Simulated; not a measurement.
Input file:

```yaml
crystal:
  lattice:
    - [0.0, 5.108583127, 5.108583127]
    - [5.108583127, 0.0, 5.108583127]
    - [5.108583127, 5.108583127, 0.0]
  atoms:
    - { symbol: Li, position: [0.0, 0.0, 0.0] }
    - { symbol: Cr, position: [0.6295230126, 0.1114309623, 0.6295230126], spin: 2.96 }
    - { symbol: Cr, position: [0.6295230126, 0.6295230126, 0.6295230126], spin: 2.96 }
    - { symbol: Cr, position: [0.1114309623, 0.6295230126, 0.6295230126], spin: 2.96 }
    - { symbol: Cr, position: [0.6295230126, 0.6295230126, 0.1114309623], spin: 2.96 }
    - { symbol: In, position: [0.25, 0.25, 0.25] }
    - { symbol: S, position: [0.8622225224, 0.4133324329, 0.8622225224] }
    - { symbol: S, position: [0.8622225224, 0.8622225224, 0.8622225224] }
    - { symbol: S, position: [0.4133324329, 0.8622225224, 0.8622225224] }
    - { symbol: S, position: [0.8622225224, 0.8622225224, 0.4133324329] }
    - { symbol: S, position: [0.3903765096, 0.8288704711, 0.3903765096] }
    - { symbol: S, position: [0.3903765096, 0.3903765096, 0.3903765096] }
    - { symbol: S, position: [0.8288704711, 0.3903765096, 0.3903765096] }
    - { symbol: S, position: [0.3903765096, 0.3903765096, 0.8288704711] }
basis:
  ecutwfc: 420
kpoints:
  mp_grid: { grid: [6, 6, 6] }
  band_path:
    path:
      - [[0.0, 0.0, 0.0], [-0.5, -0.5, 0.0], [-0.375, -0.375, 0.25]]
      - [[-0.375, 0.0, 0.375], [0.0, 0.0, 0.0], [0.0, 0.0, 0.5], [-0.5, -0.25, 0.25], [-0.5, -0.5, 0.0]]
    npoints: 10
hamiltonian:
  xc: pbe
scf:
  occupations: { method: gaussian, width: 0.1 }
  n_extra_bands: 35
output:
  forces: true
  stress: true
  eigenvalues: true
  populations: true
  dos: { projected: true, de: 0.02, nscf_kmesh: { grid: [9, 9, 9] } }
  bader: false
  write_density: true
  write_potential: true
  elf: true
  volumetric_format: npy
magnetization:
  spin_polarized: true
checkpoint:
  read: start.run
  write: ck
  compress: false
  write_wavefunctions: false
  write_every: 100000
```

Launched with
```bash
dft run input.yaml --threads 4 --pin off --max-ram 10240MiB --backend cpu --events-out ev --progress --plain --runs-dir out
```

Method: DFT PBE, scalar-relativistic, plane waves, PAW.

From the run's log, abridged (final results; tables in files aren't shown):

```
SCF 1 converged in 3 iterations: F = -26541.219574 eV  dr2 = 1.60e-11
SCF converged after 3 iterations
Magnetization: 11.9932 μB (65.9966 up, 54.0034 down)
Absolute magnetization: 13.2856 μB (∫|ρ↑−ρ↓|, with the PAW one-centre terms)
Spin contamination: 0.2383 ħ² per cell (⟨S²⟩ above its minimum at these occupations)
Per-site moments (μB) at R_I (Å): [(0.01097144, 1.00575747), (2.68850689, 0.98196423), (2.68850689, 0.98196423), (2.68850689, 0.98196423), (2.68850689, 0.98196423), (0.03194320, 1.02473006), (-0.06670532, 0.98196423), (-0.06670532, 0.98196423), (-0.06670532, 0.98196423), (-0.06670532, 0.98196423), (-0.03648091, 1.01485705), (-0.03648091, 1.01485705), (-0.03648091, 1.01485705), (-0.03648091, 1.01485705)]
Free energy (F): -26541.219574 eV
Harris-Foulkes:  -26541.219574 eV  (|F-HF|=7.28e-12)
Internal energy: -26541.218797 eV  (E = F + TS)
E sigma→0 (E₀):  -26541.219185 eV
Entropy (-TS):   -0.000776 eV (-0.055 meV/atom)
Fermi energy:    7.684331 eV
--- Per-component energies (eV) ---
  E_band       = -1282.159856
  E_kinetic    = 2485.506363
  E_local      = -11465.094881  (includes V_loc(G=0)·N_el)
  E_nonlocal   = 887.644077
  E_hartree    = 4826.923458
  E_xc         = -1558.167297
  E_vxc        = -1520.451279  (∫ρ·V_xc dr)
  E_paw        = -13767.659921  (= ΣΔE_a)
  E_vpaw       = -1323.612507  (= ΣTr[D̂ρ^β])
  E_aug_tail   = 0.001548  (compensation charges beyond the density's cutoff)
  E_ewald      = -7950.372144
  E_smearing   = -0.000776  (= −TS)
--- Forces (eV/Å), atoms counted from 1 ---
  atom   1  Li     0.00000000     0.00000000     0.00000000
  atom   2  Cr     0.00060808    -0.00060808     0.00060808
  atom   3  Cr    -0.00060808    -0.00060808    -0.00060808
  atom   4  Cr    -0.00060808     0.00060808     0.00060808
  atom   5  Cr     0.00060808     0.00060808    -0.00060808
  atom   6  In     0.00000000     0.00000000     0.00000000
  atom   7  S     -0.00091117     0.00091117    -0.00091117
  atom   8  S      0.00091117     0.00091117     0.00091117
  atom   9  S      0.00091117    -0.00091117    -0.00091117
  atom  10  S     -0.00091117    -0.00091117     0.00091117
  atom  11  S      0.00105288    -0.00105288     0.00105288
  atom  12  S     -0.00105288    -0.00105288    -0.00105288
  atom  13  S     -0.00105288     0.00105288     0.00105288
  atom  14  S      0.00105288     0.00105288    -0.00105288
--- Stress (GPa, compression-positive) ---
       -0.002667       0.000000       0.000000
        0.000000      -0.002667       0.000000
        0.000000       0.000000      -0.002667
  P = ⅓ Tr σ = -0.0027 GPa (-0.027 kbar)
--- Band table (eV; the first three rows and the last of 32) ---
  k-point 0 ↑: bands = ["-65.0536", "-65.0523", "-65.0523", "-65.0523", "-37.5665", "-36.4314", "-36.4137", "-36.4137", "-36.4137", "-36.3996", "-36.3996", "-36.3970", "-36.3970", "-36.3970", "-36.3926", "-36.3926", "-36.3926", "-7.3027", "-7.3027", "-7.3027", "-7.0319", "-7.0319", "-6.4124", "-5.0077", "-4.5994", "-4.5994", "-4.5994", "-4.3630", "-4.3630", "-4.3630", "0.3049", "1.9840", "1.9840", "1.9840", "2.7188", "3.1853", "3.1853", "3.8883", "3.8883", "4.5288", "4.5288", "4.5288", "4.6198", "4.6198", "4.6198", "5.0293", "5.0293", "5.0293", "5.6848", "5.6848", "5.6848", "6.0138", "6.0138", "6.1430", "6.4843", "6.4843", "6.4843", "6.7596", "6.7596", "6.7596", "6.7719", "6.7719", "6.7719", ...
  k-point 1 ↑: bands = ["-65.0536", "-65.0523", "-65.0523", "-65.0523", "-37.5665", "-36.4306", "-36.4140", "-36.4135", "-36.4135", "-36.3994", "-36.3994", "-36.3975", "-36.3970", "-36.3970", "-36.3930", "-36.3930", "-36.3926", "-7.3138", "-7.3025", "-7.3025", "-7.0319", "-7.0319", "-6.3287", "-5.0482", "-4.6970", "-4.6056", "-4.6056", "-4.3693", "-4.3611", "-4.3611", "0.4709", "2.0852", "2.0852", "2.1801", "2.7722", "3.1928", "3.1928", "3.8526", "3.8526", "4.2772", "4.4631", "4.4631", "4.4940", "4.6320", "4.6320", "4.8693", "4.9821", "4.9821", "5.4977", "5.4977", "5.7537", "6.0898", "6.1576", "6.1576", "6.3401", "6.4434", "6.4434", "6.7586", "6.7586", "6.7615", "6.7936", "6.8108", "6.8108", ...
  k-point 2 ↑: bands = ["-65.0534", "-65.0524", "-65.0523", "-65.0523", "-37.5665", "-36.4287", "-36.4149", "-36.4130", "-36.4130", "-36.3991", "-36.3991", "-36.3985", "-36.3970", "-36.3970", "-36.3937", "-36.3937", "-36.3926", "-7.3333", "-7.3020", "-7.3020", "-7.0320", "-7.0320", "-6.1097", "-5.2527", "-4.8041", "-4.6176", "-4.6176", "-4.3921", "-4.3577", "-4.3577", "0.8517", "2.3496", "2.3496", "2.6341", "2.8866", "3.1796", "3.1796", "3.7342", "3.7342", "3.7718", "4.3352", "4.3352", "4.4328", "4.4964", "4.5329", "4.5329", "4.9403", "4.9403", "5.3090", "5.4077", "5.4077", "5.8868", "6.2511", "6.2511", "6.4102", "6.4102", "6.5314", "6.7427", "6.7427", "6.7664", "6.8406", "6.9220", "6.9220", ...
  k-point 15 ↓: bands = ["-62.0793", "-62.0785", "-62.0781", "-62.0781", "-37.5567", "-33.5065", "-33.4978", "-33.4900", "-33.4899", "-33.4715", "-33.4709", "-33.4696", "-33.4692", "-33.4683", "-33.4653", "-33.4645", "-33.4644", "-7.3299", "-7.2818", "-7.2814", "-7.0139", "-7.0129", "-5.6028", "-5.4477", "-5.2246", "-4.7491", "-4.5875", "-4.4424", "-4.3688", "-4.3524", "1.7432", "2.4925", "3.3039", "3.3227", "3.4875", "3.6000", "3.7716", "3.7922", "4.0186", "4.0785", "4.1223", "4.2266", "4.6401", "4.7117", "4.8908", "5.0161", "5.0389", "5.3737", "5.4695", "5.5952", "5.7855", "5.8922", "6.0774", "6.1906", "8.9817", "9.1706", "9.3650", "9.3751", "9.5151", "9.5962", "9.6502", "9.6684", "9.8415" ...
--- Löwdin populations: 14 sites ---
  site symbol q [e]    m [muB]
     0     Li      2.3759     0.0125
     1     Cr     13.2732     3.0816
     2     Cr     13.2732     3.0816
     3     Cr     13.2732     3.0816
     4     Cr     13.2732     3.0816
     5     In     12.4992     0.0961
     6      S      6.4691    -0.1015
     7      S      6.4691    -0.1015
     8      S      6.4691    -0.1015
     9      S      6.4691    -0.1015
    10      S      6.3671    -0.0540
    11      S      6.3671    -0.0540
    12      S      6.3671    -0.0540
    13      S      6.3671    -0.0540
  spilling = 0.005726 (of n_electrons = 120.000000)
```

The calculation finished and met its thresholds.

Time: 3.9 min on 4 threads of Intel(R) Xeon(R) Processor @ 2.50GHz (Skylake/Cascade Lake), on a shared host, peak memory 1.9 GiB.

The run starts from the saved density of an earlier one, so iterations and time are fewer than from atoms.

Moments started parallel, and an antiferromagnetic order may lie lower.